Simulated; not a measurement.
Molecular dynamics on a 1×1×1 supercell (4 atoms) of RbLuS2 (R-3m), relaxed with r2SCAN. Forces come from PBEsol: constant energy and volume (NVE), velocities drawn at 1700 K, steps of 2 fs. Classical nuclei, no spin polarisation; a few dozen steps show the first response, not equilibrium.

```yaml
crystal:
  lattice:
    - [1.9884272488, 1.1480190074, 7.6358285434]
    - [-1.9884272488, 1.1480190074, 7.6358285434]
    - [0.0, -2.2960380147, 7.6358285434]
  atoms:
    - { symbol: Rb, position: [0.0, 0.0, 0.0] }
    - { symbol: Lu, position: [0.5, 0.5, 0.5] }
    - { symbol: S, position: [0.2297281989, 0.2297281989, 0.2297281989] }
    - { symbol: S, position: [0.7702718011, 0.7702718011, 0.7702718011] }
kpoints:
  mp_grid: { grid: [4, 4, 4] }
hamiltonian:
  xc: pbesol
scf:
  occupations: { method: fermi_dirac, width: 0.146 }
md:
  ensemble: nve
  temperature: 1700
  timestep: 2.0
  n_steps: 20
  initial_velocities: maxwell_boltzmann
  seed: 6768
```

Command: `dft run input.yaml --threads 4 --pin off --max-ram 3686MiB --backend cpu --events-out ev --progress --plain --runs-dir out`. Wall time 37 s on 4 threads of Arm Neoverse V2 (shared host); peak host memory 0.47 GiB.

| step | t (fs) | T (K) | free energy F from step 0 (meV/atom) | kinetic energy (meV/atom) | largest force (eV/Å) |
| --- | --- | --- | --- | --- | --- |
| 0 | 0 | 1700 | 0.0 | 164.8 | 0.07 |
| 1 | 2 | 1692 | 0.8 | 164.0 | 0.18 |
| 2 | 4 | 1673 | 2.6 | 162.2 | 0.29 |
| 3 | 6 | 1644 | 5.4 | 159.4 | 0.40 |
| 4 | 8 | 1606 | 9.1 | 155.7 | 0.51 |
| 5 | 10 | 1558 | 13.7 | 151.1 | 0.62 |
| 6 | 12 | 1503 | 19.2 | 145.7 | 0.73 |
| 7 | 14 | 1439 | 25.3 | 139.5 | 0.84 |
| 8 | 16 | 1369 | 32.1 | 132.7 | 0.94 |
| 9 | 18 | 1294 | 39.4 | 125.4 | 1.05 |
| 10 | 20 | 1214 | 47.2 | 117.7 | 1.15 |
| 11 | 22 | 1132 | 55.1 | 109.7 | 1.24 |
| 12 | 24 | 1049 | 63.2 | 101.7 | 1.34 |
| 13 | 26 | 966 | 71.2 | 93.6 | 1.42 |
| 14 | 28 | 886 | 79.0 | 85.9 | 1.50 |
| 15 | 30 | 809 | 86.4 | 78.5 | 1.57 |
| 16 | 32 | 739 | 93.3 | 71.6 | 1.63 |
| 17 | 34 | 676 | 99.4 | 65.5 | 1.67 |
| 18 | 36 | 622 | 104.6 | 60.3 | 1.70 |
| 19 | 38 | 578 | 108.9 | 56.0 | 1.72 |
| 20 | 40 | 544 | 112.2 | 52.7 | 1.72 |

The temperature goes from 1700 K to 544 K in 40 fs. The atoms start on their lattice sites with kinetic energy alone, so much of it first passes into potential energy. The conserved energy stays within 0.12 meV an atom. By the last step the atoms have moved 0.22 Å in the root mean square, the drift of the whole cell taken out, 0.32 Å at most.

Positions (Å) and forces (eV/Å) at step 20:
```
Rb  -0.099  -0.098   0.277     0.075   0.689  -1.527
Lu   0.053   0.036  11.367    -0.290  -0.063   0.565
S    0.032  -0.103   5.181    -0.080   0.504  -0.295
S   -0.060   0.169  17.458     0.295  -1.131   1.257
```
